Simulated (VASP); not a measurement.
# Cu2O (Cuprite) (Pn-3m) in VASP: a series of runs, part 2 of 2

VASP 6.6.1. Earlier steps stand in the parts before.

## (4) Band structure, PBE

The input, INCAR:

```
  ALGO = Normal
  EDIFF = 1E-6
  ENCUT = 520
  GGA = PE
  ISIF = 2
  ISMEAR = -1
  LASPH = T
  LCHARG = F
  LMAXMIX = 4
  LREAL = F
  LWAVE = F
  NBANDS = 37
  NELM = 80
  PREC = Accurate
  SIGMA = 0.05
```

The input, KPOINTS:

```
k-points
0
Gamma
  6 6 6
```

The input, POSCAR:

```
Cu2O
1.0
    4.2600000000      0.0000000000      0.0000000000
    0.0000000000      4.2600000000      0.0000000000
    0.0000000000      0.0000000000      4.2600000000
Cu O
4 2
Direct
    0.7500000000      0.2500000000      0.7500000000
    0.7500000000      0.7500000000      0.2500000000
    0.2500000000      0.7500000000      0.7500000000
    0.2500000000      0.2500000000      0.2500000000
    0.5000000000      0.5000000000      0.5000000000
    0.0000000000      0.0000000000      0.0000000000
```

The input, KPOINTS_OPT:

```
path GXMGRX,MR
10
line-mode
reciprocal
 0.0000000000  0.0000000000  0.0000000000  G
 0.0000000000  0.5000000000  0.0000000000  X

 0.0000000000  0.5000000000  0.0000000000  X
 0.5000000000  0.5000000000  0.0000000000  M

 0.5000000000  0.5000000000  0.0000000000  M
 0.0000000000  0.0000000000  0.0000000000  G

 0.0000000000  0.0000000000  0.0000000000  G
 0.5000000000  0.5000000000  0.5000000000  R

 0.5000000000  0.5000000000  0.5000000000  R
 0.0000000000  0.5000000000  0.0000000000  X

 0.5000000000  0.5000000000  0.0000000000  M
 0.5000000000  0.5000000000  0.5000000000  R
```

Potentials or basis: VASP PAW PBE potentials, release 54 (Cu, O).

Started as:

```bash
cat potpaw_PBE.54/Cu/POTCAR potpaw_PBE.54/O/POTCAR > POTCAR
mpirun -np 1 vasp_std > vasp.out
```

It converged, with:

```yaml
Free_energy: -27.2536 eV
Pressure: 4.0 GPa
Band_gap_on_the_k_mesh: 0.54 eV, direct
Band_gap_along_the_path: 0.54 eV, direct
```

Levels at the corners of the path, in eV from the valence-band top:
```csv
point,band 24,band 25,band 26,band 27,band 28,band 29,band 30,band 31,band 32,band 33
Γ,-1.57,-1.57,0.00,0.00,0.00,0.54,1.25,1.25,7.95,7.95
X,-1.69,-1.20,-1.20,-0.39,-0.39,2.27,2.27,4.24,4.24,7.43
X,-1.69,-1.20,-1.20,-0.39,-0.39,2.27,2.27,4.24,4.24,7.43
M,-1.48,-1.21,-1.21,-0.65,-0.65,1.92,1.92,3.86,3.86,6.82
M,-1.48,-1.21,-1.21,-0.65,-0.65,1.92,1.92,3.86,3.86,6.82
Γ,-1.57,-1.57,0.00,0.00,0.00,0.54,1.25,1.25,7.95,7.95
Γ,-1.57,-1.57,0.00,0.00,0.00,0.54,1.25,1.25,7.95,7.95
R,-1.63,-0.99,-0.57,-0.57,-0.57,2.46,2.46,2.46,4.90,4.90
R,-1.63,-0.99,-0.57,-0.57,-0.57,2.46,2.46,2.46,4.90,4.90
X,-1.69,-1.20,-1.20,-0.39,-0.39,2.27,2.27,4.24,4.24,7.43
M,-1.48,-1.21,-1.21,-0.65,-0.65,1.92,1.92,3.86,3.86,6.82
R,-1.63,-0.99,-0.57,-0.57,-0.57,2.46,2.46,2.46,4.90,4.90
```

## (5) Band structure, PBE

The input, INCAR:

```
PREC = Accurate
ENCUT = 500
EDIFF = 1E-6
ISMEAR = -1
SIGMA = 0.05
LREAL = F
LASPH = T
NELM = 60
ALGO = Normal
ISIF = 2
LWAVE = F
LCHARG = F
LMAXMIX = 4
GGA = PE
NBANDS = 37
```

The input, KPOINTS:

```
Automatic mesh
0
Gamma
  6 6 6
```

POSCAR is that of step 4.

KPOINTS_OPT is that of step 4.

Started as:

```bash
cat potpaw_PBE.54/Cu/POTCAR potpaw_PBE.54/O/POTCAR > POTCAR
mpirun -np 1 vasp_std > vasp.out
```

Results (log left out):

| Item | Value |
| --- | --- |
| Free energy | -27.2529 eV |
| Pressure | 3.8 GPa |
| Band gap on the k mesh | 0.54 eV, direct |
| Band gap along the path | 0.54 eV, direct |

Levels at the corners of the path, in eV from the valence-band top:
```
point  band 24  band 25  band 26  band 27  band 28  band 29  band 30  band 31  band 32  band 33
    Γ    -1.57    -1.57     0.00     0.00     0.00     0.54     1.25     1.25     7.95     7.95
    X    -1.69    -1.20    -1.20    -0.39    -0.39     2.27     2.27     4.24     4.24     7.43
    X    -1.69    -1.20    -1.20    -0.39    -0.39     2.27     2.27     4.24     4.24     7.43
    M    -1.48    -1.21    -1.21    -0.65    -0.65     1.92     1.92     3.86     3.86     6.82
    M    -1.48    -1.21    -1.21    -0.65    -0.65     1.92     1.92     3.86     3.86     6.82
    Γ    -1.57    -1.57     0.00     0.00     0.00     0.54     1.25     1.25     7.95     7.95
    Γ    -1.57    -1.57     0.00     0.00     0.00     0.54     1.25     1.25     7.95     7.95
    R    -1.63    -0.99    -0.57    -0.57    -0.57     2.46     2.46     2.46     4.90     4.90
    R    -1.63    -0.99    -0.57    -0.57    -0.57     2.46     2.46     2.46     4.90     4.90
    X    -1.69    -1.20    -1.20    -0.39    -0.39     2.27     2.27     4.24     4.24     7.43
    M    -1.48    -1.21    -1.21    -0.65    -0.65     1.92     1.92     3.86     3.86     6.82
    R    -1.63    -0.99    -0.57    -0.57    -0.57     2.46     2.46     2.46     4.90     4.90
```

## (6) Band structure, revTPSS

The input, INCAR:

```
SYSTEM = Cu2O
PREC = Accurate
ENCUT = 520
EDIFF = 1E-6
ISMEAR = -1
SIGMA = 0.05
LREAL = .False.
LASPH = .True.
NELM = 60
ALGO = Normal
ISIF = 2
LWAVE = .False.
LCHARG = .False.
LMAXMIX = 4
METAGGA = RTPSS
LMIXTAU = .True.
```

The input, KPOINTS:

```
regular mesh
0
Gamma
  6 6 6
  0 0 0
```

POSCAR is that of step 5.

KPOINTS_OPT is that of step 5.

Potentials or basis: VASP PAW PBE potentials, release 64 (Cu, O).

Started as:

```bash
cat potpaw_PBE.64/Cu/POTCAR potpaw_PBE.64/O/POTCAR > POTCAR
mpirun -np 1 vasp_std > vasp.out
```

It converged, with:

| Quantity | Value |
| --- | --- |
| Free energy | -11.5249 eV |
| Pressure | 1.0 GPa |
| Band gap on the k mesh | 0.53 eV, direct |
| Band gap along the path | 0.53 eV, direct |

Levels at the corners of the path, in eV from the valence-band top:
```csv
point,band 25,band 26,band 27,band 28,band 29,band 30,band 31,band 32
Γ,-1.56,0.00,0.00,0.00,0.53,1.17,1.17,8.02
X,-1.22,-1.22,-0.38,-0.38,2.27,2.27,4.19,4.19
X,-1.22,-1.22,-0.38,-0.38,2.27,2.27,4.19,4.19
M,-1.24,-1.24,-0.65,-0.65,1.86,1.86,3.86,3.86
M,-1.24,-1.24,-0.65,-0.65,1.86,1.86,3.86,3.86
Γ,-1.56,0.00,0.00,0.00,0.53,1.17,1.17,8.02
Γ,-1.56,0.00,0.00,0.00,0.53,1.17,1.17,8.02
R,-0.96,-0.57,-0.57,-0.57,2.39,2.39,2.39,4.97
R,-0.96,-0.57,-0.57,-0.57,2.39,2.39,2.39,4.97
X,-1.22,-1.22,-0.38,-0.38,2.27,2.27,4.19,4.19
M,-1.24,-1.24,-0.65,-0.65,1.86,1.86,3.86,3.86
R,-0.96,-0.57,-0.57,-0.57,2.39,2.39,2.39,4.97
```

Caveat: the PAW data sets were made with another functional, which shifts forces and pressure a little.

## (7) Summary

| level | potentials or basis | cutoff (eV) | gap on the mesh (eV) | pressure (GPa) |
| --- | --- | --- | --- | --- |
| PBE | VASP PAW PBE potentials, release 64 (Cu, O_h) | 900 | 0.54 | - |
| PBE | VASP PAW PBE potentials, release 64 (Cu, O_s) | 400 | 0.54 | 4.2 |
| PBE | VASP PAW PBE potentials, release 54 (Cu, O) | 520 | 0.54 | 4.0 |
| PBE | VASP PAW PBE potentials, release 54 (Cu, O) | 500 | 0.54 | 3.8 |
| revTPSS | VASP PAW PBE potentials, release 64 (Cu, O) | 520 | 0.53 | 1.0 |

Alike in all rows: task band structure; no spin polarisation; cell as given; k mesh 6 × 6 × 6; smearing fermi-dirac 0.05 eV.

Caveats: the cutoff is under 1.25 times the usual one of these potentials, so pressure, stress and relaxed cells hold a basis-set (Pulay) error (some runs); the PAW data sets were made with another functional, which shifts forces and pressure a little (some runs).

Total energies depend on the potentials used, so only differences within one code and one set of settings carry meaning.

## (8) How close it comes

Step 2. Against the measured gap of Cu2O, 2.17 eV (direct; quoted in “Importance of surface oxygen vacancies for ultrafast hot carrier relaxation and transport in Cu2O”, 2021, arxiv:2103.03167), the calculated 0.54 eV is off by -1.63 eV. So large a miss can be the level of theory's own, or it may mean another phase, state or a wrong row. The value is that of PBE, without temperature or zero-point motion. Semilocal functionals fall short of measured gaps as a rule.

Step 3. Measured gap of Cu2O: 2.17 eV (direct; quoted in “Importance of surface oxygen vacancies for ultrafast hot carrier relaxation and transport in Cu2O”, 2021, arxiv:2103.03167). This calculation gives 0.54 eV (-1.63 eV). So large a miss can be the level of theory's own, or it may mean another phase, state or a wrong row. The value is that of PBE, without temperature or zero-point motion. Semilocal functionals fall short of measured gaps as a rule.

Step 4. Against the measured gap of Cu2O, 2.17 eV (direct; quoted in “Importance of surface oxygen vacancies for ultrafast hot carrier relaxation and transport in Cu2O”, 2021, arxiv:2103.03167), the calculated 0.54 eV is off by -1.63 eV. So large a miss can be the level of theory's own, or it may mean another phase, state or a wrong row. The value is that of PBE, without temperature or zero-point motion. Semilocal functionals fall short of measured gaps as a rule.

Step 5. A measured gap of Cu2O is 2.17 eV (direct; quoted in “Importance of surface oxygen vacancies for ultrafast hot carrier relaxation and transport in Cu2O”, 2021, arxiv:2103.03167); the calculated 0.54 eV misses it by -1.63 eV. So large a miss can be the level of theory's own, or it may mean another phase, state or a wrong row. The value is that of PBE, without temperature or zero-point motion. Semilocal functionals fall short of measured gaps as a rule.

Step 6. Measured gap of Cu2O: 2.17 eV (direct; quoted in “Importance of surface oxygen vacancies for ultrafast hot carrier relaxation and transport in Cu2O”, 2021, arxiv:2103.03167). This calculation gives 0.53 eV (-1.64 eV). So large a miss can be the level of theory's own, or it may mean another phase, state or a wrong row. The value is that of revTPSS, without temperature or zero-point motion.
